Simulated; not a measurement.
RbCl: H interstitial

All numbers below come from DFT PBEsol, scalar-relativistic, plane waves, PAW. (420 eV cutoff, 2×2×2 k-mesh, shifted by half a step, Gaussian smearing of 0.01 eV, collinear spin in charge 0 alone)

Host crystal, relaxed:

```xyz
2
Lattice="0.0000 3.2701 3.2701 3.2701 0.0000 3.2701 3.2701 3.2701 0.0000" Properties=species:S:1:pos:R:3 pbc="T T T"
Rb    0.0000    0.0000    0.0000
Cl    3.2701    3.2701    3.2701
```

Supercell of 32 atoms, rows in host cell vectors: 1 -3 1; -3 1 1; 1 1 -3. Atoms relax at the host's cell, keeping the symmetry that the supercell leaves at the site. The cell is small, so energies carry finite-size errors of tenths of an eV. The host's Kohn–Sham gap is 4.90 eV. Atoms are taken from and returned to the elements' standard states.

Defect: H interstitial set at (0.250, 0.250, 0.250) of the host cell. Before relaxation its nearest neighbours are 4 Rb at 2.83 Å, 4 Cl at 2.83 Å.

```json
{"charge": "0", "E_f at the valence band top (eV)": "2.25", "moment (μB)": "1.00", "largest move (Å)": "0.02", "atoms near the site": "4 Cl at 2.83 Å, 4 Rb at 2.85 Å"}
```

Time and hardware: 7 of the runs behind this took 0.98 s to 2.6 min of wall time each (median 7.5 s), on 1 to 4 threads of Intel Xeon 6975P-C (Granite Rapids), where recorded. Some machines were shared, so the times are rough. The program was a development build.
